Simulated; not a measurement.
Pd: the effect of functional

Pd:

```
Pd
1.0
     2.83826    0.00000    0.00000
    -1.41913    2.45801    0.00000
     0.00000    0.00000    4.71968
Pd
2
Direct
  0.33333 0.66667 0.25000
  0.66667 0.33333 0.75000
```

This isn't the form of Pd at room conditions, which is fcc.

The cell isn't the ideal one: volume scaled by 1.06.

Alike in all runs:

- Program: an electronic-structure code
- Task: single point
- Potentials or basis: all-electron LAPW, scalar-relativistic
- Cutoff: 249 eV (chosen from the basis error)
- Basis error allowed: 0.001 eV/atom
- k mesh: 11 × 11 × 6
- Occupations: fermi-dirac, width 0.05 eV
- Spin: no spin polarisation

```csv
functional,pressure (GPa)
LDA,-22.1
PBEsol,-17.3
r2SCAN,?
```

Problem. What does the run with functional r2SCAN give?

Solution. Pressure -12.8 GPa.

Runs at the PBE level aren't shown here.

Wall times with 2 atoms in the input: LDA single point, 19 s; PBEsol single point, 22 s; r2SCAN single point, 26 s. They ran on one thread of Intel Xeon at 2.7 GHz. Each time covers all that its run computed. The hosts were shared, and the program was a development build.
